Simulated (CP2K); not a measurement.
The system is MgO.

```
Mg O
1.0
     2.96561    0.00000    0.00000
     1.48280    2.56829    0.00000
     1.48280    0.85610    2.42141
Mg O
1 1
Direct
  0.00000 0.00000 0.00000
  0.50000 0.50000 0.50000
```

The cell is a database's computed one.

Base run:

```yaml
Program: CP2K 2026.2
Functional: vdW-DF2
Potentials_or_basis: POTENTIAL_UZH Mg GTH-PBE-q10, O GTH-PBE-q6; TZVP-MOLOPT-PBE-GTH basis
Density_cutoff: 19048 eV
k_mesh: 11 × 11 × 11
Occupations: fermi-dirac, width 0.05 eV
Spin: no spin polarisation
```

Its results: band gap on the k mesh 5.08 eV, direct; pressure 13.8 GPa.

**Question.** After a change of settings the same cell gave: band gap on the k mesh 4.84 eV, direct; pressure 8.3 GPa. Which change was it?
A. functional from vdW-DF2 to TPSS
B. functional from vdW-DF2 to rev-vdW-DF2
C. functional from vdW-DF2 to BLYP
D. functional from vdW-DF2 to PBEsol

**Answer.** B.

Caveats: the potentials were made for another functional, which shifts forces and pressure; the basis of atomic orbitals isn't converged, which shifts pressures, moduli and gaps; the run breaks the cell's symmetry a little (some runs).

Runs at the PBE level aren't shown here.

Timing: 6 timed runs behind this (inputs of 2 atoms) took 43 to 96 s of wall time each (median 48 s), on one thread of Arm Neoverse V1. Among them: BLYP band structure, 43 s; rev-vdW-DF2 band structure, 45 s; vdW-DF2 band structure, 53 s; TPSS band structure, 96 s. Each time covers all that its run computed. The hosts were shared with other jobs, which can slow a run.
